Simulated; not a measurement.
# MnNi3 (Pm-3m): further runs

Runs on MnNi3. Level: PBEsol. Tasks: relaxation of cell and atoms.

All numbers are computed with an electronic-structure code; they aren't measurements. Logs are shortened: lines on timing, memory, paths and dates and some standing lists are left out, and cuts for length are marked.

### 1 The structure

The structure is cubic, space group Pm-3m (No. 221). Conventional cell: a = 3.593 Å, b = 3.593 Å, c = 3.593 Å, α = 90.00°, β = 90.00°, γ = 90.00°. Ni (site symmetry 4/mmm) has 8 Ni at 2.54 Å and 4 Mn at 2.54 Å as nearest neighbours. Mn (site symmetry m-3m) is surrounded by 12 Ni at 2.54 Å.

### 2 Relaxation of cell and atoms, PBEsol, collinear spin, ferromagnetic start

File input.yaml:

```yaml
crystal:
  lattice:
    - [3.593, 0.0, 0.0]
    - [0.0, 3.593, 0.0]
    - [0.0, 0.0, 3.593]
  atoms:
    - { symbol: Ni, position: [0.5, 0.5, 0.0], spin: 1.0 }
    - { symbol: Ni, position: [0.5, 0.0, 0.5], spin: 1.0 }
    - { symbol: Ni, position: [0.0, 0.5, 0.5], spin: 1.0 }
    - { symbol: Mn, position: [0.0, 0.0, 0.0], spin: 4.0 }
kpoints:
  mp_grid: { grid: [7, 7, 7] }
scf:
  occupations: { method: fermi_dirac, width: 0.05 }
hamiltonian:
  xc: pbesol
  pseudopotentials: { kind: all_electron, lapw: { basis_error: 0.002 } }
magnetization:
  spin_polarized: true
output:
  forces: true
  stress: true
relax:
  f_tol: 0.02
  max_steps: 60
  cell: {}
```

Potentials or basis: all-electron LAPW, scalar-relativistic.

Command:

```bash
dft run input.yaml --threads 4 --pin off --max-ram 12288MiB --backend cpu --events-out ev --progress --plain --runs-dir out
```

What it wrote:

```text
Warning: RAYON_NUM_THREADS=4 ignored (pool sized by the plan → 4); use --threads N
The last accepted step is kept in <dir> (removed where the run ends without a failure and the disk answers)
LAPW: plane waves up to 8.781 Å⁻¹, error target 2.0e-3 eV per atom; small_component_spin mean_spin; Mn in spheres of 1.232 Å, 15 of its electrons in bands, Dirac shells []; Ni in spheres of 1.232 Å, 18 of its electrons in bands, Dirac shells [] (how accurate: hamiltonian.pseudopotentials.lapw.basis_error, Limitations)
Engine: dft, aarch64-unknown-linux-gnu
Pseudopotentials: kind: all_electron
Pseudopotential: Ni, LAPW, valence charge 18, lapw/all_electron/scalar/gaussian/Ni, Koelling and Harmon's equation, gaussian nucleus
Pseudopotential: Mn, LAPW, valence charge 15, lapw/all_electron/scalar/gaussian/Mn, Koelling and Harmon's equation, gaussian nucleus
Functional definition: PBEsol
  exchange = pbesol_x
  correlation = pbesol_c
Crystal: 4 atoms, lattice volume = 46.384 Å³
Basis set: ecut = 293.79623631571275 eV, 515 PW (Γ), exchange–correlation at level 2
Bands: 46, of which v1, the nominal top of the filled ones, is band 35 counted from 1 (34 counted from 0)
Symmetry: 48 space group operations
Space group: Pm-3m (ITA 221), of the structure as read, at distance tolerance 3.6e-5 Å
Magnetic group: BNS 221.92 (UNI 1594), of the structure as read, at distance tolerance 3.6e-5 Å
k-points: 20 of 343
Non-local potential: Ni, projectors of the file, none
Non-local potential: Mn, projectors of the file, none
Initial density: superposition of atomic densities (chi_scale 0.1, normalization cell)
Starting moments: Σ|m| = 7 μB on 4 of 4 sites
Initial wavefunctions: plane waves of lowest kinetic energy (no species holds an atomic orbital)
Functional: x = pbesol(κ = 0.804, μ = 0.12345679012345678), c = pbesol(β = 0.046)
iter 1 solved again at ethr=1.87e-4 eV; its pass at ethr=1.00e-1 eV (dr2=1.29e-1 eV) is discarded
SCF iter   1: F=—  HF=-155542.363995 eV  |F-HF|=—  |Δ(HF+E_count)|=         —  Δρ=1.88e-2 (↑1.78e-2 ↓1.88e-2)  dr2=1.29e-1  dr2_m=1.23e-1  M=5.484 μB ∫|m|=5.745 μB  β_m=0.30  ethr=1.87e-4  ⟨swp⟩=2.7  Hψ=12998  notcnv=0
Mixer restart at iter 1: flushing history
preconditioner: auto → Kerker (q_TF=auto, 2.915 Å⁻¹)  [metal: Δε(μ)=0.016 eV  Ē_g=9.227 eV  σ=0.050 eV  W_gap=0.08  n_scr=18 (ndim 8)  ℏωp=33.2 eV  f_vac=0.000  D(μ)=4.18/eV (n_scr^D=56)]
spin=Collinear: Kerker preconditioning applied to the charge; magnetization (m = ρ↑ − ρ↓) channel mixes plain (no charge-response kernel on spin).
SCF iter   2: F=—  HF=-155542.646532 eV  |F-HF|=—  |Δ(HF+E_count)|=         —  Δρ=1.96e-2 (↑1.96e-2 ↓1.92e-2)  dr2=4.41e-2  dr2_m=1.53e-1  M=4.911 μB ∫|m|=5.185 μB  β_m=0.30  ethr=1.87e-4  ⟨swp⟩=2.0  Hψ=5387  notcnv=0
Mixer restart at iter 2: flushing history
SCF iter   3: F=—  HF=-155542.651732 eV  |F-HF|=—  |Δ(HF+E_count)|=   5.20e-3  Δρ=1.38e-2 (↑1.38e-2 ↓1.38e-2)  dr2=2.72e-2  dr2_m=7.69e-2  M=4.889 μB ∫|m|=5.197 μB  β_m=0.64  ethr=6.39e-5  ⟨swp⟩=2.0  Hψ=5114  notcnv=0
SCF iter   4: F=—  HF=-155542.679553 eV  |F-HF|=—  |Δ(HF+E_count)|=   2.78e-2  Δρ=2.65e-3 (↑2.65e-3 ↓1.75e-3)  dr2=4.09e-3  dr2_m=1.04e-3  M=4.777 μB ∫|m|=5.176 μB  β_m=0.48  ethr=3.94e-5  ⟨swp⟩=2.6  Hψ=5423  notcnv=0
SCF iter   5: F=—  HF=-155542.666996 eV  |F-HF|=—  |Δ(HF+E_count)|=         —  Δρ=1.17e-3 (↑1.15e-3 ↓1.17e-3)  dr2=3.76e-3  dr2_m=8.87e-5  M=4.795 μB ∫|m|=5.199 μB  β_m=0.54  ethr=5.93e-6  ⟨swp⟩=2.5  Hψ=5125  notcnv=0
the basis was enlarged: its passes take 1.3 MiB over the memory plan, 4 of 4 planned eigensolver slots
SCF iter   6: F=—  HF=-155542.666875 eV  |F-HF|=—  |Δ(HF+E_count)|=   1.21e-4  Δρ=6.09e-4 (↑5.30e-4 ↓6.09e-4)  dr2=4.31e-4  dr2_m=4.32e-5  M=4.814 μB ∫|m|=5.226 μB  β_m=0.63  ethr=5.45e-6  ⟨swp⟩=2.0  Hψ=5084  notcnv=0
SCF iter   7: F=—  HF=-155542.667299 eV  |F-HF|=—  |Δ(HF+E_count)|=   4.24e-4  Δρ=7.04e-4 (↑7.04e-4 ↓5.63e-4)  dr2=1.22e-3  dr2_m=2.30e-5  M=4.802 μB ∫|m|=5.216 μB  β_m=0.65  ethr=6.25e-7  ⟨swp⟩=2.0  Hψ=5084  notcnv=0
SCF iter   8: F=—  HF=-155542.667252 eV  |F-HF|=—  |Δ(HF+E_count)|=   4.68e-5  Δρ=2.64e-4 (↑2.64e-4 ↓1.73e-4)  dr2=1.55e-4  dr2_m=3.54e-6  M=4.812 μB ∫|m|=5.232 μB  β_m=0.79  ethr=6.25e-7  ⟨swp⟩=2.0  Hψ=5084  notcnv=0
iter 9 solved again at ethr=2.85e-9 eV; its pass at ethr=2.25e-7 eV (dr2=1.96e-6 eV) is discarded
SCF iter   9: F=—  HF=-155542.667228 eV  |F-HF|=—  |Δ(HF+E_count)|=   2.44e-5  Δρ=3.15e-5 (↑3.15e-5 ↓1.75e-5)  dr2=1.96e-6  dr2_m=5.99e-8  M=4.817 μB ∫|m|=5.240 μB  β_m=0.88  ethr=2.85e-9  ⟨swp⟩=2.0  Hψ=8728  notcnv=0
[... 59 lines left out ...]
Basis set: ecut = 309.0064937510519 eV, 515 PW (Γ), exchange–correlation at level 2
iter 1 solved again at ethr=4.17e-11 eV; its pass at ethr=1.00e-1 eV (dr2=2.87e-8 eV) is discarded
SCF iter   1: F=—  HF=-155542.815405 eV  |F-HF|=—  |Δ(HF+E_count)|=         —  Δρ=2.66e-5 (↑2.66e-5 ↓2.45e-5)  dr2=5.44e-9  dr2_m=2.55e-7  M=4.517 μB ∫|m|=4.875 μB  β_m=0.65  ethr=4.17e-11  ⟨swp⟩=5.0  Hψ=10830  notcnv=0
preconditioner: auto → none  [metal: Δε(μ)=0.015 eV  Ē_g=9.679 eV  σ=0.050 eV  W_gap=0.07  n_scr=6 (ndim 8)  ℏωp=34.4 eV  f_vac=0.000  D(μ)=4.13/eV (n_scr^D=56)]
SCF iter   2: F=—  HF=-155542.815405 eV  |F-HF|=—  |Δ(HF+E_count)|=   5.37e-8  Δρ=9.90e-6 (↑9.25e-6 ↓9.90e-6)  dr2=9.33e-10  dr2_m=3.58e-8  M=4.517 μB ∫|m|=4.875 μB  β_m=0.62  ethr=7.88e-12  ⟨swp⟩=3.0  Hψ=5874  notcnv=0
SCF iter   3: F=—  HF=-155542.815406 eV  |F-HF|=—  |Δ(HF+E_count)|=   8.54e-8  Δρ=5.00e-6 (↑5.00e-6 ↓4.27e-6)  dr2=9.06e-9  dr2_m=5.56e-9  M=4.517 μB ∫|m|=4.875 μB  β_m=0.50  ethr=2.86e-12 (applied; sched 1.35e-12)  ⟨swp⟩=3.0  Hψ=5862  notcnv=0
SCF iter   4: F=—  HF=-155542.815405 eV  |F-HF|=—  |Δ(HF+E_count)|=   9.52e-8  Δρ=9.82e-7 (↑9.82e-7 ↓6.59e-7)  dr2=1.02e-10  dr2_m=2.39e-10  M=4.517 μB ∫|m|=4.874 μB  β_m=0.47  ethr=2.84e-12 (applied; sched 1.35e-12)  ⟨swp⟩=3.0  Hψ=5846  notcnv=0
SCF iter   5: F=—  HF=-155542.815405 eV  |F-HF|=—  |Δ(HF+E_count)|=   1.35e-8  Δρ=4.31e-6 (↑2.37e-6 ↓4.31e-6)  dr2=2.94e-8  dr2_m=1.16e-9  M=4.517 μB ∫|m|=4.875 μB  β_m=0.72  ethr=2.56e-12 (applied; sched 1.00e-12)  ⟨swp⟩=3.0  Hψ=5344  notcnv=0
SCF iter   6: F=-155542.815405 eV  HF=-155542.815405 eV  |F-HF|=1.10e-8  |Δ(HF+E_count)|=   6.14e-9  Δρ=1.49e-6 (↑7.09e-7 ↓1.49e-6)  dr2=3.08e-9  dr2_m=1.46e-10  M=4.517 μB ∫|m|=4.875 μB  ethr=2.43e-12 (applied; sched 1.00e-12)  ⟨swp⟩=2.2  Hψ=5092  notcnv=0
SCF 5 converged in 6 iterations: F = -155542.815405 eV  dr2 = 3.08e-9
relax step   5: F+E_penalty+E_count = -155542.81540542 eV  Δ(F+E_penalty+E_count) = -3.759e-6 eV  max|allowed force component| = 2.753e-31 eV/Å  Δτ_max = 0.0000 Å  P = -0.001 GPa  Ω = 43.002 Å³  (6 SCF iters, accepted)
iter 1 solved again at ethr=1.00e-12 eV; its pass at ethr=1.00e-1 eV (dr2=1.24e-11 eV) is discarded
SCF iter   1: F=—  HF=-155542.815409 eV  |F-HF|=—  |Δ(HF+E_count)|=         —  Δρ=1.75e-7 (↑1.30e-7 ↓1.75e-7)  dr2=1.24e-11  dr2_m=4.91e-12  M=4.517 μB ∫|m|=4.874 μB  β_m=0.65  ethr=2.21e-12 (applied; sched 1.00e-12)  ⟨swp⟩=3.2  Hψ=8851  notcnv=0
preconditioner: auto → none  [metal: Δε(μ)=0.015 eV  Ē_g=9.678 eV  σ=0.050 eV  W_gap=0.07  n_scr=6 (ndim 8)  ℏωp=34.4 eV  f_vac=0.000  D(μ)=4.13/eV (n_scr^D=56)]
SCF iter   2: F=—  HF=-155542.815409 eV  |F-HF|=—  |Δ(HF+E_count)|=   6.72e-9  Δρ=1.16e-7 (↑7.31e-8 ↓1.16e-7)  dr2=2.26e-12  dr2_m=3.20e-12  M=4.517 μB ∫|m|=4.874 μB  β_m=0.57  ethr=2.43e-12 (applied; sched 1.00e-12)  ⟨swp⟩=2.0  Hψ=5083  notcnv=0
SCF iter   3: F=-155542.815409 eV  HF=-155542.815409 eV  |F-HF|=2.56e-9  |Δ(HF+E_count)|=   1.95e-9  Δρ=7.59e-7 (↑3.54e-7 ↓7.59e-7)  dr2=7.98e-10  dr2_m=3.78e-11  M=4.517 μB ∫|m|=4.874 μB  ethr=2.43e-12 (applied; sched 1.00e-12)  ⟨swp⟩=2.0  Hψ=5083  notcnv=0
SCF 6 converged in 3 iterations: F = -155542.815409 eV  dr2 = 7.98e-10
relax step   6: F+E_penalty+E_count = -155542.81540910 eV  Δ(F+E_penalty+E_count) = -3.681e-6 eV  max|allowed force component| = 2.424e-31 eV/Å  Δτ_max = 0.0000 Å  P = -0.001 GPa  Ω = 43.002 Å³  stress off target by 7.13e-4 GPa  SCF on the basis re-selected at this cell (its energy is not comparable with the rows above)  (3 SCF iters)
basis re-selected at this cell: Δ(F+E_penalty+E_count) = -3.681e-6 eV, ΔP = +0.000 GPa vs the last step (what re-selecting the basis moved, after the strain that the cell walked since its last selection, with what the two solves' SCF thresholds leave and, on support functions, any second-order correction that the steps lacked; it is no measure of the basis error at this ecutwfc). This SCF's stress stands 7.13e-4 GPa from its target on what of the cell is left free (relax.cell.stress_tol is 5.00e-2 GPa) and its largest allowed force component is 2.42e-31 eV/Å (relax.f_tol is 2.00e-2 eV/Å): within both
SCF converged after 3 iterations
Magnetization: 4.5167 μB (36.7583 up, 32.2417 down)
Absolute magnetization: 4.8745 μB (∫|ρ↑−ρ↓|)
Spin contamination: 0.1401 ħ² per cell (⟨S²⟩ above its minimum at these occupations)
Per-site moments (μB) at R_I (Å): [(0.5110705467773897, 1.201498581429357), (0.5110705467773897, 1.201498581429357), (0.5110705467773897, 1.201498581429357), (3.0189067431369683, 1.2014985814293573)]
Free energy (F): -155542.815409 eV
Harris-Foulkes:  -155542.815409 eV  (|F-HF|=2.56e-9)
Internal energy: -155542.781712 eV  (E = F + TS)
E sigma→0 (E₀):  -155542.798561 eV
Entropy (-TS):   -0.033697 eV (-8.424 meV/atom)
Fermi energy:    18.963377 eV
--- Per-component energies (eV) ---
  E_band       = -981.688253
  E_kinetic    = 157911.919444
  E_xc         = -6480.727691
  E_electrostatic = -306973.973465  (all electrons and nuclei)
  E_smearing   = -0.033697  (= −TS)
  E_closure    = 0.000000  (closes the sum)
  E_atoms      = -155508.997342  (free atoms, spherical and without spin; not in F)
  Σ components = -155542.815409   (vs F -155542.815409, Δ=0.00e0)
  Basis errors (estimates in eV, not in F): energy 5.7e-4 per atom: plane waves 4.4e-4 (2.4e-4 summed), levels above the bands 8.1e-110, relativity 2.3e-8, radial functions 1.3e-4, core shells 5.1e-8; eigenvalues (radial functions only) 1.1e-6; not estimated: angular momenta, meshes, grids; target (lapw.basis_error) 2.0e-3; muffin-tin radii Mn 1.201 Å, Ni 1.201 Å
--- Forces (eV/Å), atoms counted from 1 ---
  atom   1  Ni     0.00000000     0.00000000     0.00000000
  atom   2  Ni     0.00000000     0.00000000     0.00000000
  atom   3  Ni     0.00000000    -0.00000000     0.00000000
  atom   4  Mn     0.00000000     0.00000000     0.00000000
  max |Σ_I F_I| component: 8.71e-31 eV/Å
--- Stress (GPa, compression-positive) ---
       -0.000713      -0.000000       0.000000
       -0.000000      -0.000713      -0.000000
        0.000000      -0.000000      -0.000713
  P = ⅓ Tr σ = -0.0007 GPa (-0.007 kbar)
--- Relaxed structure (5 steps of the walk, 5 accepted, 1 SCFs on fresh bases) ---
  F+E_penalty+E_count = -155542.81540910 eV   max|allowed force component| = 2.424e-31 eV/Å   (the final SCF, on the basis selected at the relaxed cell)
  cell:  # Å, volume = 43.0021 Å³
    - [3.503454874946651, 1.2297865165722661e-33, -5.787820718288725e-34]
    - [7.1620519806900325e-34, 3.503454874946651, -1.925929944387236e-34]
    - [-1.0923633903321353e-33, -1.925929944387236e-34, 3.503454874946651]
  atoms:
    - { symbol: Ni, position: [0.5, 0.5, 9.771249080012006e-37] }
    - { symbol: Ni, position: [0.5, 3.768910359439037e-36, 0.5] }
    - { symbol: Ni, position: [3.070963996588092e-36, 0.5, 0.5] }
    - { symbol: Mn, position: [-5.3043923577355235e-36, -1.8146605434337224e-36, -6.979463628585562e-37] }
```

It took 49 s on 4 threads of Arm Neoverse V2, shared host; peak memory 0.59 GiB.

What came out:

```yaml
Free_energy: -155542.8154 eV
Relaxed_volume: 10.75 Å³/atom
Relaxed_cell: a = 3.503 Å, b = 3.503 Å, c = 3.503 Å, α = 90.00°, β = 90.00°, γ = 90.00°
Space_group_after_relaxing_to_0.05_Å: Pm-3m (No. 221)
Energy_gained_by_relaxing: 37.0 meV/atom
Ionic_steps: 6
Pressure_after_relaxing: 0.0 GPa
Net_moment: 4.52 μB per cell
Absolute_moment: 4.87 μB per cell
Site_moments: Ni +0.51; Mn +3.02 μB
```

The path:
```
step  energy change (eV)  largest force (eV/Å)  volume (Å³)
   1              0.0000                0.0000        46.38
   2             -0.1193                0.0000        44.43
   3             -0.1474                0.0000        42.77
   4             -0.1482                0.0000        43.02
   5             -0.1482                0.0000        43.00
   6             -0.1482                0.0000        43.00
```

Final structure:
```
Ni Mn
1.0
     3.50345    0.00000    0.00000
     0.00000    3.50345    0.00000
     0.00000    0.00000    3.50345
Ni Mn
3 1
Direct
  0.50000 0.50000 0.00000
  0.50000 0.00000 0.50000
  0.00000 0.50000 0.50000
  0.00000 0.00000 0.00000
```

### 3 Relaxation of cell and atoms, PBEsol, collinear spin, ferromagnetic start, target pressure 5 GPa, at which the enthalpy is minimised

input.yaml: that of step 2 with these lines changed.

```diff
@@ -25,2 +25,2 @@
   max_steps: 60
-  cell: {}
+  cell: { p_target: 5 }
```

Potentials or basis: all-electron LAPW, scalar-relativistic.

Command:

```bash
dft run input.yaml --threads 4 --pin off --max-ram 12288MiB --backend cpu --events-out ev --progress --plain --runs-dir out
```

Run time: 52 s. Hardware: 4 threads of Arm Neoverse V2, shared host; peak memory 0.59 GiB.

Results (log left out):

| Item | Value |
| --- | --- |
| Free energy | -155542.8007 eV |
| Relaxed volume | 10.51 Å³/atom |
| Relaxed cell | a = 3.477 Å, b = 3.477 Å, c = 3.477 Å, α = 90.00°, β = 90.00°, γ = 90.00° |
| Space group after relaxing (to 0.05 Å) | Pm-3m (No. 221) |
| Energy change on relaxing (the enthalpy is what falls) | -33.4 meV/atom |
| Ionic steps | 6 |
| Pressure after relaxing | 5.0 GPa |
| Net moment | 4.42 μB per cell |
| Absolute moment | 4.76 μB per cell |
| Site moments | Ni +0.50; Mn +2.95 μB |

The path:
```csv
step,energy change (eV),largest force (eV/Å),volume (Å³)
1,0.0000,0.0000,46.38
2,-0.1411,0.0000,43.70
3,-0.1204,0.0000,41.69
4,-0.1343,0.0000,42.06
5,-0.1334,0.0000,42.03
6,-0.1334,0.0000,42.03
```

Final structure:
```xyz
4
Lattice="3.4770 0.0000 0.0000 0.0000 3.4770 0.0000 0.0000 0.0000 3.4770" Properties=species:S:1:pos:R:3 pbc="T T T"
Ni    1.7385    1.7385    0.0000
Ni    1.7385    0.0000    1.7385
Ni    0.0000    1.7385    1.7385
Mn    0.0000    0.0000    0.0000
```

(Part 1 of 2 ends here.)
